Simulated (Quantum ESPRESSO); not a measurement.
# TiW (P1) in Quantum ESPRESSO: reference runs

How does TiW come out in PBE? The cell is run as given.

All numbers are computed with Quantum ESPRESSO 7.5; they aren't measurements. Logs are shortened: lines on timing, memory, paths and dates and some standing lists are left out, and cuts for length are marked.

### Step 1. The crystal as given

The typed cell holds 4 atoms: a = 3.251 Å, b = 4.459 Å, c = 5.195 Å, α = 115.25°, β = 107.01°, γ = 89.69°.

The cell comes from a database or a generator and needn't be the stable form of this composition.

### Step 2. Single point, PBE

pw.in reads:

```
&CONTROL
  calculation = 'scf'
  prefix = 'pwscf'
  outdir = './tmp'
  pseudo_dir = './pseudo'
  tprnfor = .true.
  tstress = .true.
  disk_io = 'nowf'
/
&SYSTEM
  ibrav = 0
  nat = 4
  ntyp = 2
  ecutwfc = 55
  ecutrho = 440
  nbnd = 36
  occupations = 'smearing'
  smearing = 'fd'
  degauss = 0.00367493
/
&ELECTRONS
  conv_thr = 8d-10
  electron_maxstep = 120
  mixing_beta = 0.5
/
ATOMIC_SPECIES
Ti    47.8670 ti_pbe_v1.4.uspp.F.UPF
W    183.8400 W_pbe_v1.2.uspp.F.UPF
CELL_PARAMETERS angstrom
   3.2507443300   -0.0085626300   -0.0426365500
   0.0121135000   -4.4591945900   -0.0111174800
  -1.5716616900    2.2228625900   -4.4244171000
ATOMIC_POSITIONS crystal
Ti     0.9398631400    0.0238283100    0.9975442500
Ti     0.4912316900    0.4871647800    0.0009931100
W      0.2882799500    0.7645831100    0.4913197200
W      0.7806252200    0.2244238000    0.5101429300
K_POINTS automatic
9 7 6 0 0 0
```

Potentials or basis: SSSP 1.3 efficiency PBE.

Started as:

```
OMP_NUM_THREADS=1 pw.x -in pw.in > pw.out
```

pw.out:

```text
This program is part of the open-source Quantum ESPRESSO suite
     for quantum simulation of materials; please cite
[... 6 lines left out ...]
     --------------------
     sticks:   dense  smooth     PW     G-vecs:    dense   smooth      PW
     Sum        1811     909    273                67887    24011    4027

     Using Slab Decomposition

     bravais-lattice index     =            0
     lattice parameter (alat)  =       6.1436  a.u.
     unit-cell volume          =     435.3514 (a.u.)^3
     number of atoms/cell      =            4
     number of atomic types    =            2
     number of electrons       =        52.00
     number of Kohn-Sham states=           36
     kinetic-energy cutoff     =      55.0000  Ry
     charge density cutoff     =     440.0000  Ry
     scf convergence threshold =      8.0E-10
     mixing beta               =       0.5000
     number of iterations used =            8  plain     mixing
     Exchange-correlation= SLA  PW   PBE  PBE
                           (   1   4   3   4   0   0   0)

     celldm(1)=   6.143566  celldm(2)=   0.000000  celldm(3)=   0.000000
     celldm(4)=   0.000000  celldm(5)=   0.000000  celldm(6)=   0.000000

     crystal axes: (cart. coord. in units of alat)
               a(1) = (   0.999911  -0.002634  -0.013115 )
               a(2) = (   0.003726  -1.371623  -0.003420 )
               a(3) = (  -0.483434   0.683740  -1.360926 )

     reciprocal axes: (cart. coord. in units 2 pi/alat)
               b(1) = (  0.995484  0.003581 -0.351821 )
               b(2) = ( -0.006685 -0.728175 -0.363466 )
               b(3) = ( -0.009576  0.001795 -0.730490 )

     PseudoPot. # 1 for Ti read from file:
     ti_pbe_v1.4.uspp.F.UPF
     Pseudo is Ultrasoft + core correction, Zval = 12.0
     Generated by new atomic code, or converted to UPF format
     Using radial grid of  851 points,  6 beta functions with:
                l(1) =   0
                l(2) =   0
                l(3) =   1
                l(4) =   1
                l(5) =   2
                l(6) =   2
     Q(r) pseudized with  6 coefficients,  rinner =    1.000   1.000   1.000
                                                       1.000   1.000

     PseudoPot. # 2 for W  read from file:
     W_pbe_v1.2.uspp.F.UPF
     Pseudo is Ultrasoft + core correction, Zval = 14.0
     Generated by new atomic code, or converted to UPF format
     Using radial grid of  923 points,  8 beta functions with:
                l(1) =   0
                l(2) =   0
                l(3) =   0
                l(4) =   1
                l(5) =   1
                l(6) =   2
                l(7) =   2
                l(8) =   3
     Q(r) pseudized with  6 coefficients,  rinner =    1.350   1.350   1.350
                                                       1.350   1.350   1.350
                                                       1.350

     atomic species   valence    mass     pseudopotential
     Ti               12.00    47.86700     Ti( 1.00)
     W                14.00   183.84000     W ( 1.00)

     No symmetry found

   Cartesian axes

     site n.     atom                  positions (alat units)
         1        Ti     tau(   1) = (   0.4576208   0.6469020  -1.3699911  )
         2        Ti     tau(   2) = (   0.4925228  -0.6688212  -0.0094599  )
         3        W      tau(   3) = (   0.0535823  -0.7135441  -0.6750449  )
         4        W      tau(   4) = (   0.5347710   0.0389242  -0.7052718  )

     number of k points=   190  Fermi-Dirac smearing, width (Ry)=  0.0037

     Number of k-points >= 100: set verbosity='high' to print them.

     Dense  grid:    67887 G-vectors     FFT dimensions: (  45,  60,  72)

     Smooth grid:    24011 G-vectors     FFT dimensions: (  30,  40,  48)

     Check: negative core charge=   -0.000002

     Initial potential from superposition of free atoms

     starting charge      49.7992, renormalised to      52.0000

     negative rho (up, down):  1.343E-01 0.000E+00
     Starting wfcs are   46 randomized atomic wfcs

     Self-consistent Calculation

     iteration #  1     ecut=    55.00 Ry     beta= 0.50
     Davidson diagonalization with overlap
     ethr =  1.00E-02,  avg # of iterations =  2.0

     negative rho (up, down):  1.276E-01 0.000E+00

     total energy              =    -551.50278292 Ry
     estimated scf accuracy    <       9.03396006 Ry

     iteration #  2     ecut=    55.00 Ry     beta= 0.50
     Davidson diagonalization with overlap
     ethr =  1.00E-02,  avg # of iterations =  5.9

     negative rho (up, down):  1.346E-01 0.000E+00

     total energy              =    -555.45844631 Ry
     estimated scf accuracy    <      26.97001243 Ry

     iteration #  3     ecut=    55.00 Ry     beta= 0.50
     Davidson diagonalization with overlap
     ethr =  1.00E-02,  avg # of iterations =  2.7

     negative rho (up, down):  1.346E-01 0.000E+00

     total energy              =    -557.24340203 Ry
     estimated scf accuracy    <       3.66695340 Ry

     iteration #  4     ecut=    55.00 Ry     beta= 0.50
     Davidson diagonalization with overlap
     ethr =  7.05E-03,  avg # of iterations =  1.0

     negative rho (up, down):  1.348E-01 0.000E+00

     total energy              =    -557.11492730 Ry
     estimated scf accuracy    <       3.68343479 Ry

     iteration #  5     ecut=    55.00 Ry     beta= 0.50
     Davidson diagonalization with overlap
     ethr =  7.05E-03,  avg # of iterations =  1.1

     negative rho (up, down):  1.371E-01 0.000E+00

     total energy              =    -556.28753289 Ry
     estimated scf accuracy    <       2.80526134 Ry

     iteration #  6     ecut=    55.00 Ry     beta= 0.50
     Davidson diagonalization with overlap
     ethr =  5.39E-03,  avg # of iterations =  3.2

     negative rho (up, down):  1.372E-01 0.000E+00

     total energy              =    -556.80328936 Ry
     estimated scf accuracy    <       0.48051263 Ry

     iteration #  7     ecut=    55.00 Ry     beta= 0.50
     Davidson diagonalization with overlap
     ethr =  9.24E-04,  avg # of iterations =  5.3

     negative rho (up, down):  1.366E-01 0.000E+00

     total energy              =    -556.74315675 Ry
     estimated scf accuracy    <       1.38568317 Ry

     iteration #  8     ecut=    55.00 Ry     beta= 0.50
     Davidson diagonalization with overlap
     ethr =  9.24E-04,  avg # of iterations =  1.0

     negative rho (up, down):  1.365E-01 0.000E+00

     total energy              =    -556.74229086 Ry
     estimated scf accuracy    <       0.43321918 Ry

     iteration #  9     ecut=    55.00 Ry     beta= 0.50
     Davidson diagonalization with overlap
     ethr =  8.33E-04,  avg # of iterations =  1.0

     negative rho (up, down):  1.364E-01 0.000E+00

     total energy              =    -556.72760251 Ry
     estimated scf accuracy    <       0.15535465 Ry

     iteration # 10     ecut=    55.00 Ry     beta= 0.50
     Davidson diagonalization with overlap
     ethr =  2.99E-04,  avg # of iterations =  2.1

     negative rho (up, down):  1.366E-01 0.000E+00

     total energy              =    -556.73948354 Ry
     estimated scf accuracy    <       0.00679701 Ry

     iteration # 11     ecut=    55.00 Ry     beta= 0.50
     Davidson diagonalization with overlap
     c_bands:  1 eigenvalues not converged
     ethr =  1.31E-05,  avg # of iterations =  9.0

     negative rho (up, down):  1.365E-01 0.000E+00

     total energy              =    -556.74109697 Ry
     estimated scf accuracy    <       0.03443340 Ry

     iteration # 12     ecut=    55.00 Ry     beta= 0.50
     Davidson diagonalization with overlap
     ethr =  1.31E-05,  avg # of iterations =  1.1

     negative rho (up, down):  1.362E-01 0.000E+00

     total energy              =    -556.73736619 Ry
     estimated scf accuracy    <       0.01906650 Ry

     iteration # 13     ecut=    55.00 Ry     beta= 0.50
     Davidson diagonalization with overlap
     ethr =  1.31E-05,  avg # of iterations =  3.5

     negative rho (up, down):  1.361E-01 0.000E+00

     total energy              =    -556.73962399 Ry
     estimated scf accuracy    <       0.00067715 Ry

     iteration # 14     ecut=    55.00 Ry     beta= 0.50
     Davidson diagonalization with overlap
     ethr =  1.30E-06,  avg # of iterations =  4.4

     negative rho (up, down):  1.361E-01 0.000E+00

     total energy              =    -556.73971294 Ry
     estimated scf accuracy    <       0.00000428 Ry

     iteration # 15     ecut=    55.00 Ry     beta= 0.50
     Davidson diagonalization with overlap
     ethr =  8.22E-09,  avg # of iterations =  5.2

     negative rho (up, down):  1.359E-01 0.000E+00

     total energy              =    -556.73971706 Ry
     estimated scf accuracy    <       0.00000142 Ry

     iteration # 16     ecut=    55.00 Ry     beta= 0.50
     Davidson diagonalization with overlap
     ethr =  2.74E-09,  avg # of iterations =  2.0

     negative rho (up, down):  1.359E-01 0.000E+00

     total energy              =    -556.73971716 Ry
     estimated scf accuracy    <       0.00000006 Ry

     iteration # 17     ecut=    55.00 Ry     beta= 0.50
     Davidson diagonalization with overlap
     ethr =  1.23E-10,  avg # of iterations =  4.5

     negative rho (up, down):  1.359E-01 0.000E+00

     total energy              =    -556.73971718 Ry
     estimated scf accuracy    <       0.00000004 Ry

     iteration # 18     ecut=    55.00 Ry     beta= 0.50
     Davidson diagonalization with overlap
     ethr =  6.84E-11,  avg # of iterations =  1.9

     negative rho (up, down):  1.359E-01 0.000E+00

     total energy              =    -556.73971718 Ry
     estimated scf accuracy    <       0.00000001 Ry

     iteration # 19     ecut=    55.00 Ry     beta= 0.50
     Davidson diagonalization with overlap
     ethr =  2.79E-11,  avg # of iterations =  1.9

     negative rho (up, down):  1.359E-01 0.000E+00

     End of self-consistent calculation

     Number of k-points >= 100: set verbosity='high' to print the bands.

     the Fermi energy is    17.9267 ev

!    total energy              =    -556.73971718 Ry
     estimated scf accuracy    <          4.6E-10 Ry
     smearing contrib. (-TS)   =      -0.00315598 Ry
     internal energy E=F+TS    =    -556.73656120 Ry

     The total energy is F=E-TS. E is the sum of the following terms:
     one-electron contribution =    -111.22274304 Ry
     hartree contribution      =      80.90130306 Ry
     xc contribution           =    -118.73714884 Ry
     ewald contribution        =    -407.67797238 Ry

     convergence has been achieved in  19 iterations

     negative rho (up, down):  1.359E-01 0.000E+00

     Forces acting on atoms (cartesian axes, Ry/au):

     atom    1 type  1   force =     0.07523395    0.05524010   -0.00401221
     atom    2 type  1   force =     0.01469219   -0.04347225    0.00751917
     atom    3 type  2   force =    -0.06313841    0.06336103   -0.01813240
     atom    4 type  2   force =    -0.02678773   -0.07512888    0.01462544

     Total force =     0.160610     Total SCF correction =     0.000063

     Computing stress (Cartesian axis) and pressure

     negative rho (up, down):  1.359E-01 0.000E+00
          total   stress  (Ry/bohr**3)                   (kbar)     P=       56.75
   0.00011909  -0.00000371   0.00010050           17.52       -0.55       14.78
  -0.00000371   0.00047899  -0.00002137           -0.55       70.46       -3.14
   0.00010050  -0.00002137   0.00055932           14.78       -3.14       82.28

=------------------------------------------------------------------------------=
   JOB DONE.
=------------------------------------------------------------------------------=
```

It took 7.7 min on 1 thread of Intel Xeon Platinum 8488C (Sapphire Rapids), shared host; peak memory 0.81 GiB.

What came out:

| Property | Result |
| --- | --- |
| Free energy | -7574.8297 eV |
| Pressure | 5.7 GPa |
| Largest force | 2.402 eV/Å |
| Band gap on the k mesh | none (metal or under the smearing width) |

Forces in eV/Å, atoms in the order of the input:
```
Ti   1.934  1.420 -0.103
Ti   0.378 -1.118  0.193
W   -1.623  1.629 -0.466
W   -0.689 -1.932  0.376
```

Caveat: forces of over 1 eV/Å show positions far from the minimum, so gaps and moduli don't describe the material at rest.
